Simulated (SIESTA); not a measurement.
AlAs under changes of volume

One of the cells (22.675 Å³/atom); the others are scaled copies at fixed shape and fractional positions:

```
As Al
1.0
     0.00000    2.83040    2.83040
     2.83040    0.00000    2.83040
     2.83040    2.83040    0.00000
As Al
1 1
Direct
  0.75000 0.75000 0.75000
  0.00000 0.00000 0.00000
```

```yaml
Program: SIESTA 5.4.2
Functional: PBEsol
Potentials_or_basis: PseudoDojo 0.4 standard (PBEsol files)
Basis: DZP (energy shift 0.002 Ry; radii capped at 9.5 bohr)
Grid_cutoff: 500 Ry
Energy_shift: 0.002 Ry
k_mesh: 8 × 8 × 8
Occupations: fermi-dirac, width 0.05 eV
Spin: no spin polarisation
```

| volume (Å³/atom) | energy over the lowest point (meV/atom) | pressure (GPa) | gap on the mesh (eV) |
| --- | --- | --- | --- |
| 21.314 | ? | ? | ? |
| 21.768 | 23.60 | 5.4 | 1.46 |
| 22.221 | 10.83 | 3.6 | 1.49 |
| 22.675 | 3.14 | 1.9 | 1.52 |
| 23.128 | 0.00 | 0.3 | 1.55 |
| 23.582 | 0.94 | -1.0 | 1.58 |
| 24.035 | 5.64 | -2.3 | 1.60 |

Task: What does the run at 21.314 Å³/atom give?

Result: Energy over the lowest point 41.86 meV/atom; pressure 7.5 GPa; gap on the mesh 1.43 eV.

Worked out: A Birch-Murnaghan fit of order 3 (a polynomial in V^(-2/3)) to the other rows has its minimum at 23.24 Å³/atom with B0 = V·E''(V) = 73 GPa and B' = 4.3. It gives 41.99 meV/atom at 21.314 Å³/atom, against the run's 41.86, and -dE/dV = 7.6 GPa, against 7.5. A straight line through the other rows of the gap, of slope 1.44 eV per unit of ln V, extrapolates to 1.43 eV, against the run's 1.43.

Energies are extrapolated to zero smearing.

Caveats: semicore shells carry a single zeta, which can move pressures by several GPa and volumes by a few percent; the basis of atomic orbitals isn't converged, which shifts pressures, moduli and gaps.

A mesh can miss the band edges. Spin-orbit coupling on As is left out.

Time and hardware: 7 timed runs behind this (PBEsol single point; inputs of 2 atoms) took 40 to 47 s of wall time each (median 43 s), on one thread of Arm Neoverse V1. Launch command of the longest: `siesta AlAs.fdf > AlAs.out 2>&1`. The hosts were shared with other jobs, which can slow a run.
